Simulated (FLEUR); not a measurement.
## EuS under changes of volume

One of the cells (26.424 Å³/atom); the others are scaled copies at fixed shape and fractional positions:

```
Eu S
1.0
     0.00000    2.97850    2.97850
     2.97850    0.00000    2.97850
     2.97850    2.97850    0.00000
Eu S
1 1
Direct
  0.00000 0.00000 0.00000
  0.50000 0.50000 0.50000
```

* Program: FLEUR MaX-R8.1 (later development tree)
* Functional: PBE
* Potentials or basis: all-electron
* Basis: FLAPW
* Kmax: 4.52 1/bohr
* k mesh: 8 × 8 × 8
* Occupations: fermi-dirac, width 0.05 eV
* Spin: collinear spin, ferromagnetic start
* Starting moments: [7.0, 0.0] μB

```tsv
volume (Å³/atom)	energy over the lowest point (meV/atom)	moment (μB per cell)
24.838	0.01	6.97
25.367	0.00	6.97
25.895	3.34	6.98
26.424	9.70	6.98
26.952	?	?
27.481	30.20	6.99
28.009	43.82	6.99
```

Task: What does the run at 26.952 Å³/atom give?

Result: Energy over the lowest point 18.75 meV/atom; moment 6.99 μB per cell.

Worked out: A Birch-Murnaghan fit of order 3 (a polynomial in V^(-2/3)) to the other rows has its minimum at 25.10 Å³/atom with B0 = V·E''(V) = 51 GPa and B' = 4.2. It gives 18.73 meV/atom at 26.952 Å³/atom, against the run's 18.75. A straight line through the other rows of the moment, of slope 0.00705 μB per Å³/atom, gives 6.98 μB, against the run's 6.99.

Energies are extrapolated to zero smearing.

Caveats: a cell with one magnetic atom can't hold antiferromagnetic order, which such compounds often take; without U or exact exchange the f levels are misplaced, which can close gaps and shift moments and volumes.

Run times: 7 timed runs behind this (PBE equation of state; inputs of 2 atoms) needed 2 to 2.6 min of wall time each (median 2.2 min), on one thread of Arm Neoverse V2. Launch command: `inpgen -f crystal.txt -profile fastHighL; fleur_MPI`. The hosts were shared, so the times are rough.
